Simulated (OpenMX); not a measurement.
Al2O3:

```
Al O
1.0
     1.50084    0.86651    5.76671
    -1.50084    0.86651    5.76671
     0.00000   -1.73302    5.76671
Al O
2 3
Cartesian
  0.0000 0.0000 5.3066
  0.0000 0.0000 13.9623
  0.0000 0.0000 3.3475
  0.0000 0.0000 7.2293
  0.0000 0.0000 16.8128
```

Measurements of this composition are mostly on another form, of space group No. 167.

| Item | Value |
| --- | --- |
| Program | OpenMX 3.8.5 |
| Task | single point |
| Functional | PBE |
| Potentials or basis | OpenMX 2013 PBE set, Al7.0-s2p2d1, O6.0-s2p2d1, grid cutoff 400 Ry |
| k mesh | 11 × 11 × 11 |
| Occupations | fermi-dirac, width 0.05 eV |
| Spin | no spin polarisation |

On this cell: pressure 7.6 GPa; largest force 0.080 eV/Å; band gap on the k mesh 4.67 eV, direct.

The same run follows on a disturbed copy (atoms moved at random, drawn with an rms of 0.05 Å):

```
CELL_PARAMETERS angstrom
1.50084 0.86651 5.76671
-1.50084 0.86651 5.76671
0.00000 -1.73302 5.76671
ATOMIC_POSITIONS crystal
Al 0.30997 0.29926 0.30500
Al 0.81284 0.79465 0.81420
O 0.18672 0.19547 0.19193
O 0.42461 0.41543 0.41805
O 0.96979 0.96083 0.98729
```

Q: What does the disturbed cell give?

A: The energy moves by +14.1 meV/atom; pressure 8.5 GPa; largest force 1.218 eV/Å; band gap on the k mesh 4.63 eV, direct.

Forces in eV/Å, atoms in the order of the input:
```
Al  -0.137 -0.920  0.474
Al  -0.297  0.229 -0.693
O    0.367 -0.176  1.148
O    0.010 -0.201 -0.643
O    0.028  1.043 -0.222
```

The forces don't sum to zero, so they hold noise of the program's grid.

Caveats: an odd mesh through Γ misses points on the zone boundary, where band edges often lie; the basis of atomic orbitals isn't converged, which shifts pressures, moduli and gaps.

Of two timed runs behind this (PBE single point; inputs of 5 atoms), the shorter needed 4.6 min of wall time and the longer 4.7 min, on one thread of Arm Neoverse V1. Launch command: `openmx Al2O3.dat -nt 1 > Al2O3.std`. The hosts were shared with other jobs, which can slow a run.
